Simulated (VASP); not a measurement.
Write the native input for VASP 6.6.1 that does the following.

* Task: single point
* Functional: PBEsol
* Potentials or basis: VASP PAW PBE potentials, release 64 (H, Cl)
* Cutoff: 520 eV
* k mesh: 1 × 1 × 1
* Occupations: fermi-dirac, width 0.05 eV
* Spin: no spin polarisation
* Dipole correction: no
* Further INCAR settings: LREAL = Auto; ALGO = Normal; EDIFF = 1e-06; NBANDS = 86

The structure of HCl lies in POSCAR:

```
HCl
1.0
    5.8832500000     -5.1035300000      0.0000000000
    5.8832500000      5.1035300000      0.0000000000
    0.0000000000      0.0000000000     10.8534600000
H Cl
16 16
Direct
    0.2276066329     -0.0774175367     -0.0143088011
   -0.0164468254      0.5312133235      0.2874382916
    0.5616959932      0.1606598476      0.5629909725
    0.1906642519      0.5211022037      0.7436706820
    0.2914269025      0.6134980964      0.0420787472
    0.0457720785      0.9807523765      0.1973011371
    0.5345049996      0.6121571345      0.5306971233
    0.1746261901      1.0530965822      0.7112662690
    0.6855338999      0.2958624372     -0.0685956368
    0.4920520913      0.4652079266      0.3500450548
    0.8972678466      0.1522541013      0.5364188010
    0.7365711568      0.3948273050      0.7056367278
    0.9890606324      0.3959221577     -0.0563691210
    0.7298317030      0.8676186858      0.2949289904
    0.8789919212      0.4753105477      0.5021255894
    0.6661484419      0.9966059880      0.8589518918
    0.2772055518      0.0623346683      0.0336021877
    0.1508372346      0.4527067249      0.2725306031
    0.4770196366      0.0692430584      0.4894936730
    0.1912378648      0.3652742671      0.8002332897
    0.4469054134      0.6415745934      0.0237804350
    0.0847462064      0.8083825914      0.2054091506
    0.3876406828      0.6502040458      0.4852185386
    0.0691722684      0.9447231126      0.7407315271
    0.7254432956      0.1762351984      0.0179297662
    0.6547885626      0.3451009542      0.3183685203
    1.0002062227      0.1988589199      0.4528233393
    0.5755889858      0.3956938936      0.6958978980
    0.8681888087      0.5310888015     -0.0604507687
    0.6363895548      0.8402092639      0.2017605446
    0.8454664515      0.6156647260      0.5708317900
    0.6067430295      0.8902526787      0.7852979603
```

One way to write it, as run:

INCAR

```
SYSTEM = HCl
PREC = Accurate
ENCUT = 520
EDIFF = 1E-6
ISMEAR = -1
SIGMA = 0.05
LREAL = Auto
LASPH = .True.
NELM = 100
ALGO = Normal
ISIF = 2
LWAVE = .False.
LCHARG = .False.
GGA = PS
NBANDS = 86
```

KPOINTS

```
regular mesh
0
Gamma
  1 1 1
  0 0 0
```

Potentials or basis: VASP PAW PBE potentials, release 64 (H, Cl).

Command:

```console
$ cat potpaw_PBE.64/H/POTCAR potpaw_PBE.64/Cl/POTCAR > POTCAR
$ mpirun -np 1 vasp_gam > vasp.out
```

Results of the run:

```json
{
  "Pressure": "0.9 GPa",
  "Largest force": "3.042 eV/Å",
  "Band gap on the k mesh": "4.37 eV, direct"
}
```

Caveat: the k mesh is coarse (spacing up to 0.81 Å⁻¹), so the values aren't converged; the PAW data sets were made with another functional, which shifts forces and pressure a little; an odd mesh through Γ misses points on the zone boundary, where band edges often lie.

Wall time 110 s on 1 thread of Intel(R) Xeon(R) Platinum 8259CL CPU @ 2.50GHz (Skylake/Cascade Lake) (shared host), peak memory 0.61 GiB.
